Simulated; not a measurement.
# Nb2O5 (C2/m): band structure with r2SCAN

Aim: the band structure of Nb2O5 with r2SCAN.

Everything below comes from runs of the program. Logs are shortened: lines on timing, memory, paths and dates and some standing lists are left out, and cuts for length are marked.

**1. The crystal as given**

Symmetry: C2/m, No. 12, monoclinic system. Conventional cell: a = 13.007 Å, b = 3.859 Å, c = 4.019 Å, α = 90.00°, β = 90.84°, γ = 90.00°. Nb (site symmetry m) has 4 O at 1.80 to 2.01 Å as nearest neighbours. O (site symmetry m) has 3 Nb at 2.01 to 2.21 Å as nearest neighbours. O (site symmetry 2/m) has 2 Nb at 1.92 Å as nearest neighbours. Around O (site symmetry m) lie 1 Nb at 1.80 Å.

The cell comes from a database or a generator and needn't be the stable form of this composition.

**2. Band structure, r2SCAN**

File input.yaml:

```yaml
crystal:
  lattice:
    - [6.50374274, -1.9294121456, 0.0]
    - [6.50374274, 1.9294121456, 0.0]
    - [-0.0588419204, 0.0, 4.0181868313]
  atoms:
    - { symbol: Nb, position: [0.14652102, 0.14652102, 0.06806072] }
    - { symbol: Nb, position: [0.85347898, 0.85347898, 0.93193928] }
    - { symbol: O, position: [0.31489838, 0.31489838, 0.99456797] }
    - { symbol: O, position: [0.68510162, 0.68510162, 0.00543203] }
    - { symbol: O, position: [0.0, 0.0, 0.0] }
    - { symbol: O, position: [0.149038, 0.149038, 0.51562655] }
    - { symbol: O, position: [0.850962, 0.850962, 0.48437345] }
hamiltonian:
  xc: r2scan
  pseudopotentials: { kind: paw }
kpoints:
  mp_grid: { grid: [7, 7, 7] }
  band_path:
    path:
      - [[0.0, 0.0, 0.0], [0.4999751291, 0.4999751291, -0.9989504714], [-2.0788955048, -2.0788955048, -1.4700454133], [0.5, 0.5, -0.5], [0.7290362207, 0.2709637793, -0.5]]
      - [[0.2709637793, -0.2709637793, 0.5], [0.0, 0.0, 0.5], [3.0788457631, 3.0788457631, 0.4721444706], [3.0788955048, 3.0788955048, 0.4700454133]]
      - [[-2.0788457631, -3.0788457631, -0.4721444706], [0.5000248709, -0.4999751291, -0.0010495286], [0.5, -0.5, 0.0], [0.0, 0.0, 0.0], [0.5, 0.0, -0.5]]
      - [[0.5, 0.0, 0.0], [0.0, 0.0, 0.0]]
    npoints: 10
scf:
  occupations: { method: fermi_dirac, width: 0.05 }
  n_extra_bands: 17
output:
  forces: true
  stress: true
  eigenvalues: true
  fatbands: true
  write_density: true
  write_potential: true
  elf: true
  volumetric_format: npy
```

Potentials or basis: built-in PAW.

Started as:

```
dft run input.yaml --threads 4 --pin off --max-ram 11264MiB --backend cpu --events-out ev --progress --plain --runs-dir out
```

Output:

```text
Warning: RAYON_NUM_THREADS=4 ignored (pool sized by the plan → 4); use --threads N
scf.n_extra_bands = 17 over 28 filled bands (N_el = 56.0): the run solves 45 bands
Engine: dft, aarch64-unknown-linux-gnu
Pseudopotentials: kind: paw
Pseudopotential: Nb, paw, valence charge 13, recommended cutoff 500 eV (meta_gga), Nb.paw
Pseudopotential: O, paw, valence charge 6, recommended cutoff 500 eV (meta_gga), O.paw
Functional definition: r2SCAN
  parameter k0 = 0.174
  parameter k1 = 0.065
  parameter a1 = 4.9479
  exchange = r2scan_x(k0 = k0, k1 = k1, a1 = a1)
  correlation = r2scan_c
Crystal: 7 atoms, lattice volume = 100.844 Å³
Basis set: ecut = 500 eV, 2557 PW (Γ), exchange–correlation on 200×200×120 points (64 copies of the dense FFT grid, shifted against one another)
Bands: 45, of which v1, the nominal top of the filled ones, is band 28 counted from 1 (27 counted from 0)
Symmetry: 4 space group operations
Space group: C2/m (ITA 12), of the structure as read, at distance tolerance 4.7e-5 Å
k-points: 100 of 343
Non-local potential: Nb, projectors of the file, l = 0: 3, l = 1: 2, l = 2: 2, l = 3: 1
Non-local potential: O, projectors of the file, l = 0: 2, l = 1: 2, l = 2: 1
PAW form: soft (Blöchl's): semilocal exchange-correlation on the pseudo side does not see the compensation charge
PAW frozen core: Nb, regenerated for the run's functional (the file was generated under x = pbe(κ = 0.804, μ = 0.2195149727645171), c = pbe(β = 0.06672455060314922))
PAW frozen core: O, regenerated for the run's functional (the file was generated under x = pbe(κ = 0.804, μ = 0.2195149727645171), c = pbe(β = 0.06672455060314922))
PAW one-centre angular grid: Nb, 590 points (default); XC on 160 Gauss nodes
PAW one-centre angular grid: O, 302 points (default); XC on 160 Gauss nodes
Initial density: superposition of atomic densities (neutral atoms: chi_scale 0, normalization atom), corrected by the library's trained network
Initial wavefunctions: pseudopotential atomic-orbital guess
Functional: x = r2scan, c = r2scan; τ floored in thin density (d = 2e-4 eV/Å³)
SCF iter   1: F=—  HF=-11977.298423 eV  |F-HF|=—  |Δ(HF+E_count)|=         —  Δρ=1.69e-2  dr2=3.93e-1  dr2_τ=4.95e-1  ethr=1.77e-3  ⟨swp⟩=6.1  Hψ=18846  notcnv=0  defer=263
preconditioner: auto → Resta (q_TF=auto, 2.474 Å⁻¹)  ε∞=3.3  [insulator: Δε(μ)=3.016 eV  Ē_g=15.423 eV  σ=0.050 eV  W_gap=1.00  n_scr=28 (ndim 8)  ℏωp=23.4 eV  f_vac=0.165  D(μ)=0.00/eV (n_scr^D=0)  ε∞_Penn≈3.3]
SCF iter   2: F=—  HF=-11977.286948 eV  |F-HF|=—  |Δ(HF+E_count)|=   1.15e-2  Δρ=9.89e-3  dr2=4.76e-2  dr2_τ=3.15e-2  ethr=7.02e-4  ⟨swp⟩=3.0  Hψ=7983  notcnv=0  defer=1011
SCF iter   3: F=—  HF=-11977.279630 eV  |F-HF|=—  |Δ(HF+E_count)|=   7.32e-3  Δρ=3.35e-3  dr2=6.59e-3  dr2_τ=7.02e-4  ethr=8.50e-5  ⟨swp⟩=2.0  Hψ=5963  notcnv=0  defer=1011
SCF iter   4: F=—  HF=-11977.279276 eV  |F-HF|=—  |Δ(HF+E_count)|=   3.54e-4  Δρ=1.26e-3  dr2=1.07e-3  dr2_τ=1.99e-4  ethr=1.18e-5  ⟨swp⟩=2.6  Hψ=6277  notcnv=0  defer=1011
SCF iter   5: F=—  HF=-11977.279241 eV  |F-HF|=—  |Δ(HF+E_count)|=   3.52e-5  Δρ=3.39e-4  dr2=7.15e-5  dr2_τ=1.25e-5  ethr=1.91e-6  ⟨swp⟩=2.0  Hψ=5104  notcnv=0  defer=1011
SCF iter   6: F=—  HF=-11977.279425 eV  |F-HF|=—  |Δ(HF+E_count)|=   1.84e-4  Δρ=1.16e-4  dr2=1.57e-5  dr2_τ=2.08e-6  ethr=1.28e-7  ⟨swp⟩=2.2  Hψ=6055  notcnv=0  defer=1011
SCF iter   7: F=—  HF=-11977.279426 eV  |F-HF|=—  |Δ(HF+E_count)|=   1.10e-6  Δρ=4.65e-5  dr2=2.57e-6  dr2_τ=3.40e-7  ethr=2.80e-8  ⟨swp⟩=2.0  Hψ=5256  notcnv=0  defer=1011
SCF iter   8: F=—  HF=-11977.279426 eV  |F-HF|=—  |Δ(HF+E_count)|=   5.18e-7  Δρ=1.72e-5  dr2=3.46e-7  dr2_τ=4.74e-8  ethr=4.60e-9  ⟨swp⟩=2.3  Hψ=5685  notcnv=0  defer=1011
SCF iter   9: F=-11977.279427 eV  HF=-11977.279427 eV  |F-HF|=1.66e-8  |Δ(HF+E_count)|=   1.22e-7  Δρ=4.27e-6  dr2=2.69e-8  dr2_τ=1.23e-9  ethr=1.79e-10  ⟨swp⟩=14.4  Hψ=30788  notcnv=0
SCF 1 converged in 9 iterations: F = -11977.279427 eV  dr2 = 2.69e-8
NSCF: frozen V_eff on 124 k-points
SCF converged after 9 iterations
Free energy (F): -11977.279427 eV
Harris-Foulkes:  -11977.279427 eV  (|F-HF|=1.66e-8)
Internal energy: -11977.279427 eV  (E = F + TS)
E sigma→0 (E₀):  -11977.279427 eV
Fermi energy:    6.977543 eV
--- Per-component energies (eV) ---
  E_band       = -550.851239
  E_kinetic    = 1658.849637
  E_local      = -4762.296306  (includes V_loc(G=0)·N_el)
  E_nonlocal   = 464.156536
  E_hartree    = 1709.095959
  E_xc         = -704.114207
  E_vxc        = -998.685763  (∫ρ·V_xc dr)
  E_paw        = -6975.856621  (= ΣΔE_a)
  E_vpaw       = -394.996571  (= ΣTr[D̂ρ^β])
  E_aug_tail   = 0.005222  (compensation charges beyond the density's cutoff)
  E_vtau       = 63.920222  (kinetic-family band-sum trace: ∫τ·v_τ [+ j·A + Jᵃ·Aᵃ] dr)
  E_ewald      = -3366.575079
  E_core_change = -0.544566  (= ΣΔE_core)
  E_smearing   = -0.000000  (= −TS)
  E_closure    = -0.000000  (closes the sum)
  Σ components = -11977.279427   (vs F -11977.279427, Δ=0.00e0)
--- Forces (eV/Å), atoms counted from 1 ---
  atom   1  Nb    -0.10409948     0.00000000     0.49028951
  atom   2  Nb     0.10409948     0.00000000    -0.49028951
  atom   3  O      0.00637324     0.00000000    -0.06367679
  atom   4  O     -0.00637324     0.00000000     0.06367679
  atom   5  O      0.00000000     0.00000000     0.00000000
  atom   6  O     -0.02310400     0.00000000    -0.75107794
  atom   7  O      0.02310400     0.00000000     0.75107794
  max |Σ_I F_I| component: 1.11e-16 eV/Å
--- Stress (GPa, compression-positive) ---
       -5.477390       0.000000      -0.015412
        0.000000      -4.916811       0.000000
       -0.015411       0.000000      -7.570276
  P = ⅓ Tr σ = -5.9882 GPa (-59.882 kbar)
--- Band table (eV; the first three rows and the last of 100) ---
  k-point 0: bands = ["-50.9503", "-50.9289", "-26.5454", "-26.3572", "-26.3461", "-26.2933", "-26.2279", "-26.2245", "-13.0777", "-12.5127", "-11.8316", "-11.7517", "-11.7034", "1.0590", "1.1287", "1.1938", "2.8408", "2.8642", "3.3295", "3.5594", "3.7503", "3.8940", "4.1643", "4.2421", "4.4990", "4.5342", "4.7283", "4.8567", "8.4718", "8.7985", "9.0841", "10.3046", "10.5223", "11.1599", "11.4038", "12.3231", "12.5057", "12.9335", "13.2659", "16.8005", "17.1524", "19.4912", "21.2789", "21.5430", "21.7952"]
  k-point 1: bands = ["-50.9499", "-50.9285", "-26.5445", "-26.3821", "-26.3701", "-26.2924", "-26.2272", "-26.2245", "-13.0590", "-12.5073", "-11.8175", "-11.6020", "-11.5235", "1.0418", "1.1176", "1.1682", "2.3478", "2.8581", "2.8788", "3.3968", "3.6136", "3.7032", "4.0934", "4.2896", "4.2955", "4.3714", "4.4430", "4.8133", "8.7634", "9.1565", "9.4373", "10.4641", "10.6136", "11.1713", "11.7526", "12.4997", "12.9239", "13.2259", "13.8954", "16.9425", "17.2663", "18.7712", "21.4320", "21.4692", "22.2162"]
  k-point 2: bands = ["-50.9490", "-50.9277", "-26.5425", "-26.4375", "-26.4232", "-26.2905", "-26.2255", "-26.2239", "-13.0260", "-12.4976", "-11.8092", "-11.2034", "-11.0912", "0.8903", "1.0904", "1.1056", "1.6496", "1.8492", "2.2429", "2.8117", "3.2372", "3.5353", "3.7900", "3.9583", "4.0373", "4.4047", "4.4393", "5.1559", "9.2677", "9.9172", "10.1854", "10.9163", "10.9389", "11.2233", "12.4037", "12.6419", "12.9409", "14.5019", "15.2709", "16.9351", "17.6645", "18.1254", "20.9537", "21.6228", "21.8666"]
  k-point 99: bands = ["-50.9445", "-50.9294", "-26.4876", "-26.4832", "-26.4104", "-26.3702", "-26.3008", "-26.2387", "-12.7196", "-12.4077", "-11.8713", "-10.8183", "-10.7224", "0.2423", "0.4879", "0.7674", "0.8622", "1.8011", "2.0415", "2.3518", "3.1043", "3.1748", "3.5807", "3.6629", "3.9299", "4.6753", "4.9167", "5.4814", "9.1138", "10.2901", "10.5875", "10.8617", "10.9741", "11.5296", "11.7923", "13.9354", "14.6497", "15.2105", "15.8875", "16.5755", "17.3504", "19.3383", "20.6011", "20.8397", "20.8757"]
```

It took 28 s on 4 threads of Arm Neoverse V1, shared host; peak memory 1 GiB.

What came out:

- Free energy: -11977.2794 eV
- Pressure: -6.0 GPa
- Largest force: 0.751 eV/Å
- Band gap on the k mesh: 2.66 eV, indirect (least direct gap 3.24 eV)
- Band gap along the path: 2.60 eV, indirect (least direct gap 3.19 eV)

Forces on the atoms (eV/Å):
```
Nb  -0.104  0.000  0.490
Nb   0.104  0.000 -0.490
O    0.006  0.000 -0.064
O   -0.006  0.000  0.064
O    0.000  0.000  0.000
O   -0.023  0.000 -0.751
O    0.023  0.000  0.751
```

Stress tensor (GPa, compression positive):
```
-5.48  0.00 -0.02
 0.00 -4.92  0.00
-0.02  0.00 -7.57
```

Levels at the corners of the path, in eV from the valence-band top:
```csv
point,band 25,band 26,band 27,band 28,band 29,band 30,band 31,band 32
Γ,-1.14,-1.11,-0.91,-0.78,2.83,3.16,3.44,4.66
Y,-1.19,-1.14,-1.08,-0.88,2.60,3.19,3.40,4.50
F,-1.72,-1.27,-1.18,-0.19,3.90,4.88,5.18,5.63
L,-1.48,-1.46,-1.02,-0.12,3.69,4.92,5.07,5.47
I,-1.78,-0.40,-0.11,-0.05,3.25,4.57,5.09,5.59
I1,-1.78,-0.40,-0.11,-0.05,3.25,4.57,5.09,5.59
Z,-1.78,-1.28,-1.17,-0.18,3.92,4.89,5.21,5.69
H,-1.72,-1.27,-1.18,-0.19,3.90,4.88,5.18,5.63
F1,-1.72,-1.27,-1.18,-0.19,3.90,4.88,5.18,5.63
H1,-1.72,-1.27,-1.18,-0.19,3.90,4.88,5.18,5.63
Y1,-1.19,-1.14,-1.08,-0.88,2.60,3.19,3.40,4.50
X,-1.19,-1.14,-1.08,-0.88,2.60,3.19,3.40,4.50
Γ,-1.14,-1.11,-0.91,-0.78,2.83,3.16,3.44,4.66
N,-1.57,-0.43,-0.15,0.00,3.19,4.62,5.11,5.61
M,-1.17,-1.15,-1.04,-0.92,2.93,3.28,4.10,4.51
Γ,-1.14,-1.11,-0.91,-0.78,2.83,3.16,3.44,4.66
```

Caveat: the k mesh misses the band edges, so the gap on the mesh is wider than the one along the path; the PAW data sets come from PBE, with cores solved anew for the run's functional, which leaves a small shift of forces and pressure.
